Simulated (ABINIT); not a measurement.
Write the native input for ABINIT 10.8.3 (patched build) that does the following.

```
Task                        : relaxation of cell and atoms
Functional                  : AM05
Potentials or basis         : JTH PAW PBE v2.0
Cutoff                      : 490 eV
k mesh                      : 7 × 7 × 4
Occupations                 : fermi-dirac, width 0.05 eV
Spin                        : no spin polarisation
Cell freedom (optcell)      : 2
Cutoff smearing ecutsm (Ha) : 0.5
Optimiser (ionmov)          : 2
Force stop (Ha/bohr)        : 0.0001
Fine-grid cutoff            : 979.61 eV
```

Crystal: TiSe.

```
CELL_PARAMETERS angstrom
3.55900 0.00000 0.00000
-1.77950 3.08218 0.00000
0.00000 0.00000 6.22000
ATOMIC_POSITIONS crystal
Se 0.66667 0.33333 0.75000
Se 0.33333 0.66667 0.25000
Ti 0.00000 0.00000 0.50000
Ti 0.00000 0.00000 0.00000
```

The input as run:

run.abi

```
# Pseudopotentials
pp_dirpath "./"
pseudos "Se.GGA_PBE-JTH.xml, Ti.GGA_PBE-JTH.xml"

# Structure
acell 3*1.0 Angstrom
rprim
     3.5590000000     0.0000000000     0.0000000000
    -1.7795000000     3.0821844121     0.0000000000
     0.0000000000     0.0000000000     6.2200000000
ntypat 2
znucl 34 22
natom 4
typat 1 1 2 2
xred
     0.6666666667     0.3333333333     0.7500000000
     0.3333333333     0.6666666667     0.2500000000
     0.0000000000     0.0000000000     0.5000000000
     0.0000000000     0.0000000000     0.0000000000
chkprim 0
chksymtnons 0
tolsym 1.0e-6

# Plane-wave basis
ecut 18.0
pawecutdg 36.0
pawxcdev 0
pawovlp -1

# k points
kptopt 1
ngkpt 7 7 4
nshiftk 1
shiftk 0.0 0.0 0.0

# Exchange and correlation
ixc -120135

# Bands and occupations
nband 22
occopt 3
tsmear 0.05 eV

# SCF cycle
nstep 100
tolvrs 1.0e-9

# Output
iomode 3
prtwf 0
prtden 0
prteig 0
prtebands 0
enunit 2
prtvol 2

# Relaxation
ionmov 2
ntime 60
tolmxf 0.0001
optcell 2
dilatmx 1.08
ecutsm 0.5
```

Potentials or basis: JTH PAW PBE v2.0.

Launch:

```console
$ abinit run.abi > log 2>&1
```

Results of the run:

The relaxed volume is 16.46 Å³/atom. The relaxed cell is a = 3.351 Å, b = 3.351 Å, c = 6.768 Å, α = 90.00°, β = 90.00°, γ = 120.00° and the space group after relaxing (to 0.05 Å) is P6_3/mmc (No. 194). The energy gained by relaxing is 65.9 meV/atom. The ionic steps are 7. The pressure after relaxing is 0.0 GPa and the band gap on the k mesh is none (metal or under the smearing width). The valence electrons inside the program's atomic spheres are Se 4.10; Ti 10.24.

Caveat: the PAW data sets were made with another functional, which shifts forces and pressure a little.

Run time: 6.5 min on 1 thread of Arm Neoverse V1, on a shared host, peak memory 0.16 GiB.
